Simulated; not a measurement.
## MoS2: stiffness from a series of strains

```
CELL_PARAMETERS angstrom
1.58150 0.91308 6.12333
-1.58150 0.91308 6.12333
0.00000 -1.82616 6.12333
ATOMIC_POSITIONS crystal
Mo 0.00000 0.00000 0.00000
S 0.74840 0.74840 0.74840
S 0.58490 0.58490 0.58490
```

Atoms are numbered in the order listed.

The conventional cell has a = 3.163 Å, b = 3.163 Å, c = 18.370 Å, α = 90.00°, β = 90.00°, γ = 120.00°. Around Mo (atom 1) lie 6 S at 2.36 Å. Around S (atom 2) lie 3 Mo at 2.36 Å. S (atom 3) is surrounded by 3 Mo at 2.36 Å.

The geometry is COD entry 9007661, unchecked; take it as a test cell.

Theory: DFT, LDA, all-electron LAPW, scalar-relativistic.

The runs use a Γ-centred 15×15×15 k mesh, Fermi–Dirac smearing of 0.05 eV, basis error target 1 meV/atom, no spin polarisation.

The strain is applied along the Cartesian axes of the cell as listed (the other components stay zero). Fractional coordinates are held (clamped ions).

σ is the change of stress from the unstrained cell, whose pressure is 1.48 GPa (positive in compression); in σ tension is positive, so slopes are stress–strain coefficients at that pressure.

Only quantities that a quadratic follows smoothly over the whole series are listed; rougher ones are left out.

| εxx = εyy | σzz (GPa) | σxx (GPa) |
| --- | --- | --- |
| -0.0200 | -5.29 | -7.92 |
| 0.0000 | 0.00 | 0.00 |
| 0.0100 | 2.25 | 3.43 |
| 0.0200 | 4.27 | 6.54 |

(1) Fit the series and read off the stiffness at zero strain.

(2) One run, at εxx = εyy = -0.0100, is withheld. Predict its row.

Results:

(1) Least-squares fits y = p0 + p1 x + p2 x² to the rows give σzz (GPa): p1 = 239, p2 = -1300; σxx (GPa): p1 = 361, p2 = -1700. So C13 + C23 = 239 GPa and C11 + C12 = 361 GPa, for these axes.

(2) The fits give -2.52, -3.79; the run gave -2.50, -3.77.

Timing: 5 timed runs behind this (inputs of 3 atoms) needed 2.8 to 6.3 min of wall time each (median 3.1 min), on one thread of Arm Neoverse V1 or Intel Xeon Platinum 8488C (Sapphire Rapids). Launch command: `dft run input.yaml --threads 1 --pin off --max-ram 4096MiB --backend cpu --events-out ev --progress --plain --runs-dir out`. The hosts were shared, and the program was a development build.
